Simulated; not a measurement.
# InTe (Fm-3m): notebook

Aim: see how the results for InTe move with the level of theory and the settings. Levels: PBE+D3(BJ), BLYP. Tasks: relaxation of cell and atoms.

Everything below comes from runs of the program. Logs are shortened: lines on timing, memory, paths and dates and some standing lists are left out, and cuts for length are marked.

**1. The structure**

Symmetry: Fm-3m, No. 225, cubic system. Conventional cell: a = 6.160 Å, b = 6.160 Å, c = 6.160 Å, α = 90.00°, β = 90.00°, γ = 90.00°. Te (site symmetry m-3m) has 6 In at 3.08 Å as nearest neighbours. In (site symmetry m-3m) is surrounded by 6 Te at 3.08 Å.

**2. Relaxation of cell and atoms, PBE+D3(BJ)**

input.yaml

```yaml
crystal:
  lattice:
    - [0.0, 3.08, 3.08]
    - [3.08, 0.0, 3.08]
    - [3.08, 3.08, 0.0]
  atoms:
    - { symbol: Te, position: [0.5, 0.5, 0.5] }
    - { symbol: In, position: [0.0, 0.0, 0.0] }
hamiltonian:
  xc: pbe
  pseudopotentials: { kind: paw }
  dispersion: d3bj
kpoints:
  mp_grid: { grid: [8, 8, 8] }
scf:
  occupations: { method: fermi_dirac, width: 0.05 }
output:
  forces: true
  stress: true
relax:
  f_tol: 0.01
  max_steps: 40
  cell: { stress_tol: 0.05 }
```

Potentials or basis: built-in PAW.

On the command line:

```console
> dft run input.yaml --threads 2 --pin off --max-ram 5120MiB --backend cpu --events-out ev --progress --plain --runs-dir out
```

The program printed:

```text
Warning: RAYON_NUM_THREADS=2 ignored (pool sized by the plan → 2); use --threads N
Engine: dft, aarch64-unknown-linux-gnu
Pseudopotentials: kind: paw
Pseudopotential: Te, paw, valence charge 16, recommended cutoff 420 eV (normal), Te.paw
Pseudopotential: In, paw, valence charge 13, recommended cutoff 420 eV (normal), In.paw
Functional definition: PBE
  parameter kappa = 0.804
  parameter beta = 0.06672455060314922
  exchange = pbe_x(kappa = kappa, mu = beta*pi^2/3)
  correlation = pbe_c(beta = beta)
Crystal: 2 atoms, lattice volume = 58.436 Å³
Basis set: ecut = 420 eV, 1139 PW (Γ), exchange–correlation on 60×60×60 points (8 copies of the dense FFT grid, shifted against one another)
Bands: 19, of which v1, the nominal top of the filled ones, is band 15 counted from 1 (14 counted from 0)
Symmetry: 48 space group operations
Space group: Fm-3m (ITA 225), of the structure as read, at distance tolerance 3.9e-5 Å
k-points: 29 of 512
Non-local potential: Te, projectors of the file, l = 0: 2, l = 1: 2, l = 2: 2, l = 3: 2
Non-local potential: In, projectors of the file, l = 0: 2, l = 1: 2, l = 2: 2, l = 3: 2
PAW form: soft (Blöchl's): semilocal exchange-correlation on the pseudo side does not see the compensation charge
PAW one-centre angular grid: Te, 590 points (default); XC on 64 Gauss nodes
PAW one-centre angular grid: In, 590 points (default); XC on 64 Gauss nodes
Initial density: superposition of atomic densities (neutral atoms: chi_scale 0, normalization atom), corrected by the library's trained network
Initial wavefunctions: pseudopotential atomic-orbital guess
Functional: x = pbe(κ = 0.804, μ = 0.2195149727645171), c = pbe(β = 0.06672455060314922)
SCF iter   1: F=—  HF=-12579.150145 eV  |F-HF|=—  |Δ(HF+E_count)|=         —  Δρ=8.90e-4  dr2=4.08e-4  ethr=1.77e-3  ⟨swp⟩=6.2  Hψ=2874  notcnv=0
preconditioner: auto → Kerker (q_TF=auto, 2.428 Å⁻¹)  [metal: Δε(μ)=0.113 eV  Ē_g=14.381 eV  σ=0.050 eV  W_gap=0.49  n_scr=14 (ndim 8)  ℏωp=21.2 eV  f_vac=0.009  D(μ)=1.36/eV (n_scr^D=14)]
SCF iter   2: F=—  HF=-12579.148743 eV  |F-HF|=—  |Δ(HF+E_count)|=   1.40e-3  Δρ=5.94e-4  dr2=3.24e-4  ethr=1.41e-6  ⟨swp⟩=2.2  Hψ=1227  notcnv=0
SCF iter   3: F=—  HF=-12579.148783 eV  |F-HF|=—  |Δ(HF+E_count)|=   4.01e-5  Δρ=2.98e-4  dr2=8.51e-5  ethr=1.12e-6  ⟨swp⟩=2.4  Hψ=839  notcnv=0
SCF iter   4: F=—  HF=-12579.148823 eV  |F-HF|=—  |Δ(HF+E_count)|=   4.01e-5  Δρ=1.71e-4  dr2=1.22e-5  ethr=2.94e-7  ⟨swp⟩=3.0  Hψ=873  notcnv=0
SCF iter   5: F=—  HF=-12579.148820 eV  |F-HF|=—  |Δ(HF+E_count)|=   2.48e-6  Δρ=6.40e-5  dr2=1.86e-6  ethr=4.21e-8  ⟨swp⟩=2.5  Hψ=951  notcnv=0
SCF iter   6: F=-12579.148821 eV  HF=-12579.148821 eV  |F-HF|=6.28e-9  |Δ(HF+E_count)|=   9.42e-8  Δρ=8.47e-6  dr2=4.78e-8  ethr=3.45e-10  ⟨swp⟩=3.8  Hψ=2367  notcnv=0
SCF 1 converged in 6 iterations: F = -12579.148821 eV  dr2 = 4.78e-8
relax step   1: F+E_penalty+E_count = -12579.14882052 eV  Δ(F+E_penalty+E_count) = +0.000e0 eV  max|allowed force component| = 1.279e-29 eV/Å  Δτ_max = 0.0000 Å  P = +0.768 GPa  Ω = 58.436 Å³  (6 SCF iters, dr2 threshold 1.00e-7 eV, accepted)
Crystal: 2 atoms, lattice volume = 59.725 Å³
Basis set: ecut = 420 eV, 1211 PW (Γ), exchange–correlation on 60×60×60 points (8 copies of the dense FFT grid, shifted against one another)
Initial density: handed on by an earlier stage of this run
Initial wavefunctions: those handed on with the density
iter 1 solved again at ethr=5.40e-7 eV; its pass at ethr=3.10e-3 eV (dr2=1.57e-4 eV) is discarded
SCF iter   1: F=—  HF=-12579.150500 eV  |F-HF|=—  |Δ(HF+E_count)|=         —  Δρ=4.32e-4  dr2=1.55e-4  ethr=5.40e-7  ⟨swp⟩=2.0  Hψ=3628  notcnv=0
preconditioner: auto → Kerker (q_TF=auto, 2.419 Å⁻¹)  [metal: Δε(μ)=0.055 eV  Ē_g=14.291 eV  σ=0.050 eV  W_gap=0.26  n_scr=14 (ndim 8)  ℏωp=20.9 eV  f_vac=0.009  D(μ)=1.39/eV (n_scr^D=14)]
SCF iter   2: F=—  HF=-12579.150494 eV  |F-HF|=—  |Δ(HF+E_count)|=   5.99e-6  Δρ=2.75e-4  dr2=6.53e-5  ethr=5.35e-7  ⟨swp⟩=1.0  Hψ=551  notcnv=0
SCF iter   3: F=—  HF=-12579.150501 eV  |F-HF|=—  |Δ(HF+E_count)|=   6.86e-6  Δρ=6.25e-5  dr2=4.31e-6  ethr=2.25e-7  ⟨swp⟩=2.0  Hψ=657  notcnv=0
SCF iter   4: F=—  HF=-12579.150504 eV  |F-HF|=—  |Δ(HF+E_count)|=   2.69e-6  Δρ=2.53e-5  dr2=6.69e-7  ethr=1.49e-8  ⟨swp⟩=2.4  Hψ=761  notcnv=0
SCF iter   5: F=-12579.150505 eV  HF=-12579.150505 eV  |F-HF|=9.24e-9  |Δ(HF+E_count)|=   5.18e-7  Δρ=4.66e-6  dr2=1.15e-8  ethr=6.90e-10  ⟨swp⟩=5.0  Hψ=1897  notcnv=0
SCF 2 converged in 5 iterations: F = -12579.150505 eV  dr2 = 1.15e-8
relax step   2: F+E_penalty+E_count = -12579.15050452 eV  Δ(F+E_penalty+E_count) = -1.684e-3 eV  max|allowed force component| = 1.242e-29 eV/Å  Δτ_max = 0.0000 Å  P = -0.255 GPa  Ω = 59.725 Å³  energy of the carried Pulay correction = -2.954e-4 eV  (5 SCF iters, dr2 threshold 2.00e-7 eV, accepted)
Crystal: 2 atoms, lattice volume = 59.399 Å³
iter 1 solved again at ethr=8.00e-8 eV; its pass at ethr=3.10e-3 eV (dr2=2.32e-5 eV) is discarded
SCF iter   1: F=—  HF=-12579.150848 eV  |F-HF|=—  |Δ(HF+E_count)|=         —  Δρ=1.04e-4  dr2=8.88e-6  ethr=8.00e-8  ⟨swp⟩=3.0  Hψ=3441  notcnv=0
preconditioner: auto → Kerker (q_TF=auto, 2.421 Å⁻¹)  [metal: Δε(μ)=0.042 eV  Ē_g=14.318 eV  σ=0.050 eV  W_gap=0.20  n_scr=14 (ndim 8)  ℏωp=21.0 eV  f_vac=0.009  D(μ)=1.39/eV (n_scr^D=14)]
SCF iter   2: F=—  HF=-12579.150846 eV  |F-HF|=—  |Δ(HF+E_count)|=   1.11e-6  Δρ=6.65e-5  dr2=3.74e-6  ethr=3.06e-8  ⟨swp⟩=1.0  Hψ=551  notcnv=0
SCF iter   3: F=—  HF=-12579.150847 eV  |F-HF|=—  |Δ(HF+E_count)|=   1.84e-7  Δρ=1.43e-5  dr2=2.21e-7  ethr=1.29e-8  ⟨swp⟩=2.0  Hψ=653  notcnv=0
SCF iter   4: F=-12579.150847 eV  HF=-12579.150847 eV  |F-HF|=1.67e-8  |Δ(HF+E_count)|=   1.21e-7  Δρ=5.90e-6  dr2=3.69e-8  ethr=5.59e-10  ⟨swp⟩=4.3  Hψ=1807  notcnv=0
SCF 3 converged in 4 iterations: F = -12579.150847 eV  dr2 = 3.69e-8
relax step   3: F+E_penalty+E_count = -12579.15084679 eV  Δ(F+E_penalty+E_count) = -3.423e-4 eV  max|allowed force component| = 8.645e-30 eV/Å  Δτ_max = 0.0000 Å  P = -0.008 GPa  Ω = 59.399 Å³  energy of the carried Pulay correction = -2.217e-4 eV  (4 SCF iters, dr2 threshold 1.62e-7 eV, accepted)
Initial wavefunctions: pseudopotential atomic-orbital guess (no wavefunctions were taken with the density)
iter 1 solved again at ethr=2.76e-7 eV; its pass at ethr=3.10e-3 eV (dr2=8.00e-5 eV) is discarded
SCF iter   1: F=—  HF=-12579.150843 eV  |F-HF|=—  |Δ(HF+E_count)|=         —  Δρ=1.59e-4  dr2=4.27e-7  ethr=2.76e-7  ⟨swp⟩=3.0  Hψ=4358  notcnv=0
preconditioner: auto → Kerker (q_TF=auto, 2.421 Å⁻¹)  [metal: Δε(μ)=0.043 eV  Ē_g=14.317 eV  σ=0.050 eV  W_gap=0.20  n_scr=14 (ndim 8)  ℏωp=21.0 eV  f_vac=0.009  D(μ)=1.39/eV (n_scr^D=14)]
SCF iter   2: F=—  HF=-12579.151008 eV  |F-HF|=—  |Δ(HF+E_count)|=   1.64e-4  Δρ=8.03e-5  dr2=1.14e-7  ethr=1.47e-9  ⟨swp⟩=2.6  Hψ=914  notcnv=0
SCF iter   3: F=—  HF=-12579.151063 eV  |F-HF|=—  |Δ(HF+E_count)|=   5.59e-5  Δρ=5.76e-6  dr2=5.83e-9  ethr=3.94e-10  ⟨swp⟩=1.6  Hψ=623  notcnv=0
SCF iter   4: F=—  HF=-12579.151064 eV  |F-HF|=—  |Δ(HF+E_count)|=   2.25e-7  Δρ=1.79e-6  dr2=1.68e-9  ethr=2.01e-11  ⟨swp⟩=2.0  Hψ=643  notcnv=0
SCF iter   5: F=—  HF=-12579.151064 eV  |F-HF|=—  |Δ(HF+E_count)|=   1.74e-8  Δρ=2.25e-7  dr2=2.05e-11  ethr=5.79e-12  ⟨swp⟩=2.4  Hψ=777  notcnv=0
SCF iter   6: F=-12579.151064 eV  HF=-12579.151064 eV  |F-HF|=1.82e-12  |Δ(HF+E_count)|=  6.55e-11  Δρ=4.92e-8  dr2=1.77e-12  ethr=1.00e-12  ⟨swp⟩=6.0  Hψ=2351  notcnv=0
SCF 4 converged in 6 iterations: F = -12579.151064 eV  dr2 = 1.77e-12
relax step   4: F+E_penalty+E_count = -12579.15106373 eV  Δ(F+E_penalty+E_count) = -2.169e-4 eV  max|allowed force component| = 6.968e-30 eV/Å  Δτ_max = 0.0000 Å  P = -0.009 GPa  Ω = 59.399 Å³  stress off target by 8.79e-3 GPa  SCF on the basis re-selected at this cell (its energy is not comparable with the rows above)  (6 SCF iters)
basis re-selected at this cell: Δ(F+E_penalty+E_count) = -2.169e-4 eV, ΔP = -0.001 GPa vs the last step (what re-selecting the basis moved, of the pressure what is left beyond the Pulay correction that the steps carried, after the strain that the cell walked since its last selection, with what the two solves' SCF thresholds leave and, on support functions, any second-order correction that the steps lacked; it is no measure of the basis error at this ecutwfc). This SCF's stress stands 8.79e-3 GPa from its target on what of the cell is left free (relax.cell.stress_tol is 5.00e-2 GPa) and its largest allowed force component is 6.97e-30 eV/Å (relax.f_tol is 1.00e-2 eV/Å): within both
SCF converged after 6 iterations
Free energy (F): -12579.151064 eV
Harris-Foulkes:  -12579.151064 eV  (|F-HF|=1.82e-12)
Internal energy: -12579.140045 eV  (E = F + TS)
E sigma→0 (E₀):  -12579.145554 eV
Entropy (-TS):   -0.011019 eV (-5.509 meV/atom)
Fermi energy:    9.748458 eV
--- Per-component energies (eV) ---
  E_band       = -282.807471
  E_kinetic    = 422.408611
  E_local      = -2341.938235  (includes V_loc(G=0)·N_el)
  E_nonlocal   = 56.667030
  E_hartree    = 1232.371088
  E_xc         = -340.142159
  E_vxc        = -204.007182  (∫ρ·V_xc dr)
  E_paw        = -8815.630381  (= ΣΔE_a)
  E_vpaw       = -680.679740  (= ΣTr[D̂ρ^β])
  E_aug_tail   = -0.000123  (compensation charges beyond the density's cutoff)
  E_ewald      = -2792.092271
  E_disp       = -0.783604  (pairwise vdW)
  E_smearing   = -0.011019  (= −TS)
  E_closure    = -0.000000  (closes the sum)
  Σ components = -12579.151064   (vs F -12579.151064, Δ=0.00e0)
--- Forces (eV/Å), atoms counted from 1 ---
  atom   1  Te     0.00000000     0.00000000     0.00000000
  atom   2  In    -0.00000000     0.00000000     0.00000000
  max |Σ_I F_I| component: 1.13e-29 eV/Å
--- Stress (GPa, compression-positive) ---
       -0.008795       0.000000      -0.000000
        0.000000      -0.008795      -0.000000
        0.000000      -0.000000      -0.008795
  P = ⅓ Tr σ = -0.0088 GPa (-0.088 kbar)
--- Relaxed structure (3 steps of the walk, 3 accepted, 1 SCFs on fresh bases) ---
  F+E_penalty+E_count = -12579.15106373 eV   max|allowed force component| = 6.968e-30 eV/Å   (the final SCF, on the basis selected at the relaxed cell)
  cell:  # Å, volume = 59.3989 Å³
    - [1.019074406579118e-34, 3.096821029129979, 3.096821029129979]
    - [3.096821029129979, 9.424983857653157e-35, 3.096821029129979]
    - [3.096821029129979, 3.096821029129979, -5.861132241033611e-35]
  atoms:
    - { symbol: Te, position: [0.5, 0.5, 0.5] }
    - { symbol: In, position: [4.396654195316985e-36, -2.1169075755416025e-36, -4.0709761067777725e-36] }
```

It took 3 s on 2 threads of Arm Neoverse V2, shared host; peak memory 0.34 GiB.

What came out:

| Quantity | Value |
| --- | --- |
| Free energy | -12579.1511 eV |
| Relaxed volume | 29.70 Å³/atom |
| Relaxed cell | a = 4.380 Å, b = 4.380 Å, c = 4.380 Å, α = 60.00°, β = 60.00°, γ = 60.00° |
| Space group after relaxing (to 0.05 Å) | Fm-3m (No. 225) |
| Energy gained by relaxing | 1.1 meV/atom |
| Ionic steps | 4 |
| Pressure after relaxing | 0.0 GPa |

The path:
| step | energy change (eV) | largest force (eV/Å) | volume (Å³) |
| --- | --- | --- | --- |
| 1 | 0.0000 | 0.0000 | 58.44 |
| 2 | -0.0017 | 0.0000 | 59.73 |
| 3 | -0.0020 | 0.0000 | 59.40 |
| 4 | -0.0022 | 0.0000 | 59.40 |

Final structure:
```xyz
2
Lattice="0.0000 3.0968 3.0968 3.0968 0.0000 3.0968 3.0968 3.0968 0.0000" Properties=species:S:1:pos:R:3 pbc="T T T"
Te    3.0968    3.0968    3.0968
In    0.0000    0.0000    0.0000
```

Caveat: the plane-wave basis is chosen anew once the cell has moved, so the energies of steps on either side of that aren't comparable. Zero-point motion and thermal expansion aren't in these numbers.

**3. Relaxation of cell and atoms, BLYP**

input.yaml, as its differences from that of step 2:

```diff
@@ -9,5 +9,4 @@
 hamiltonian:
-  xc: pbe
+  xc: blyp
   pseudopotentials: { kind: paw }
-  dispersion: d3bj
 kpoints:
```

Potentials or basis: built-in PAW.

On the command line:

```console
> dft run input.yaml --threads 2 --pin off --max-ram 5120MiB --backend cpu --events-out ev --progress --plain --runs-dir out
```

The program printed:

```text
Warning: RAYON_NUM_THREADS=2 ignored (pool sized by the plan → 2); use --threads N
Engine: dft, aarch64-unknown-linux-gnu
Pseudopotentials: kind: paw
Pseudopotential: Te, paw, valence charge 16, recommended cutoff 420 eV (normal), Te.paw
Pseudopotential: In, paw, valence charge 13, recommended cutoff 420 eV (normal), In.paw
Functional definition: BLYP
  parameter beta = 0.0042
  parameter a = 0.04918
  parameter b = 0.132
  parameter c = 0.2533
  parameter d = 0.349
  exchange = b88_x(beta = beta)
  correlation = lyp_c(a = a, b = b, c = c, d = d)
Crystal: 2 atoms, lattice volume = 58.436 Å³
Basis set: ecut = 420 eV, 1139 PW (Γ), exchange–correlation on 60×60×60 points (8 copies of the dense FFT grid, shifted against one another)
Bands: 19, of which v1, the nominal top of the filled ones, is band 15 counted from 1 (14 counted from 0)
Symmetry: 48 space group operations
Space group: Fm-3m (ITA 225), of the structure as read, at distance tolerance 3.9e-5 Å
k-points: 29 of 512
Non-local potential: Te, projectors of the file, l = 0: 2, l = 1: 2, l = 2: 2, l = 3: 2
Non-local potential: In, projectors of the file, l = 0: 2, l = 1: 2, l = 2: 2, l = 3: 2
PAW form: soft (Blöchl's): semilocal exchange-correlation on the pseudo side does not see the compensation charge
PAW frozen core: Te, regenerated for the run's functional, and the local potential with it (the file was generated under x = pbe(κ = 0.804, μ = 0.2195149727645171), c = pbe(β = 0.06672455060314922))
PAW frozen core: In, regenerated for the run's functional, and the local potential with it (the file was generated under x = pbe(κ = 0.804, μ = 0.2195149727645171), c = pbe(β = 0.06672455060314922))
PAW one-centre angular grid: Te, 590 points (default); XC on 64 Gauss nodes
PAW one-centre angular grid: In, 590 points (default); XC on 64 Gauss nodes
Initial density: superposition of atomic densities (neutral atoms: chi_scale 0, normalization atom), corrected by the library's trained network
[... 59 lines left out ...]
SCF converged after 6 iterations
Free energy (F): -12611.649577 eV
Harris-Foulkes:  -12611.649577 eV  (|F-HF|=3.64e-12)
Internal energy: -12611.637108 eV  (E = F + TS)
E sigma→0 (E₀):  -12611.643342 eV
Entropy (-TS):   -0.012469 eV (-6.235 meV/atom)
Fermi energy:    7.913861 eV
--- Per-component energies (eV) ---
  E_band       = -321.204507
  E_kinetic    = 421.305209
  E_local      = -2552.362217  (includes V_loc(G=0)·N_el)
  E_nonlocal   = 52.629682
  E_hartree    = 1314.789483
  E_xc         = -335.344592
  E_vxc        = -198.223105  (∫ρ·V_xc dr)
  E_paw        = -8851.585675  (= ΣΔE_a)
  E_vpaw       = -674.132882  (= ΣTr[D̂ρ^β])
  E_aug_tail   = -0.000169  (compensation charges beyond the density's cutoff)
  E_ewald      = -2660.852101
  E_core_change = -0.216728  (= ΣΔE_core)
  E_smearing   = -0.012469  (= −TS)
  E_closure    = 0.000000  (closes the sum)
  Σ components = -12611.649577   (vs F -12611.649577, Δ=0.00e0)
--- Forces (eV/Å), atoms counted from 1 ---
  atom   1  Te     0.00000000    -0.00000000    -0.00000000
  atom   2  In    -0.00000000     0.00000000    -0.00000000
  max |Σ_I F_I| component: 2.10e-29 eV/Å
--- Stress (GPa, compression-positive) ---
       -0.006844       0.000000      -0.000000
       -0.000000      -0.006844      -0.000000
       -0.000000      -0.000000      -0.006844
  P = ⅓ Tr σ = -0.0068 GPa (-0.068 kbar)
--- Relaxed structure (4 steps of the walk, 4 accepted, 1 SCFs on fresh bases) ---
  F+E_penalty+E_count = -12611.64957708 eV   max|allowed force component| = 1.157e-29 eV/Å   (the final SCF, on the basis selected at the relaxed cell)
  cell:  # Å, volume = 68.6286 Å³
    - [-9.426438260856843e-34, 3.2495643248105077, 3.2495643248105077]
    - [3.2495643248105077, -2.11457939365167e-33, 3.2495643248105077]
    - [3.2495643248105077, 3.2495643248105077, -8.662132455922504e-34]
  atoms:
    - { symbol: Te, position: [0.5, 0.5, 0.5] }
    - { symbol: In, position: [1.4329835895810037e-35, -1.1724411187454874e-35, -2.605424708325129e-35] }
```

Run time: 4.3 s. Hardware: 2 threads of Arm Neoverse V2, shared host; peak memory 0.36 GiB.

Results:

```
Free energy                            : -12611.6496 eV
Relaxed volume                         : 34.31 Å³/atom
Relaxed cell                           : a = 4.596 Å, b = 4.596 Å, c = 4.596 Å, α = 60.00°, β = 60.00°, γ = 60.00°
Space group after relaxing (to 0.05 Å) : Fm-3m (No. 225)
Energy gained by relaxing              : 94.2 meV/atom
Ionic steps                            : 5
Pressure after relaxing                : 0.0 GPa
```

Step by step:
```tsv
step	energy change (eV)	largest force (eV/Å)	volume (Å³)
1	0.0000	0.0000	58.44
2	-0.1853	0.0000	67.41
3	-0.1871	0.0000	68.29
4	-0.1872	0.0000	68.63
5	-0.1885	0.0000	68.63
```

Final structure:
```
CELL_PARAMETERS angstrom
0.00000 3.24956 3.24956
3.24956 0.00000 3.24956
3.24956 3.24956 0.00000
ATOMIC_POSITIONS crystal
Te 0.50000 0.50000 0.50000
In 0.00000 0.00000 0.00000
```

Caveat: the volume moved by over 15 %; the plane-wave basis is chosen anew once the cell has moved, so the energies of steps on either side of that aren't comparable; the volume moved by +17 % from the deposited cell, more than functionals usually miss; the PAW data sets come from PBE, with cores solved anew for the run's functional, which leaves a small shift of forces and pressure.
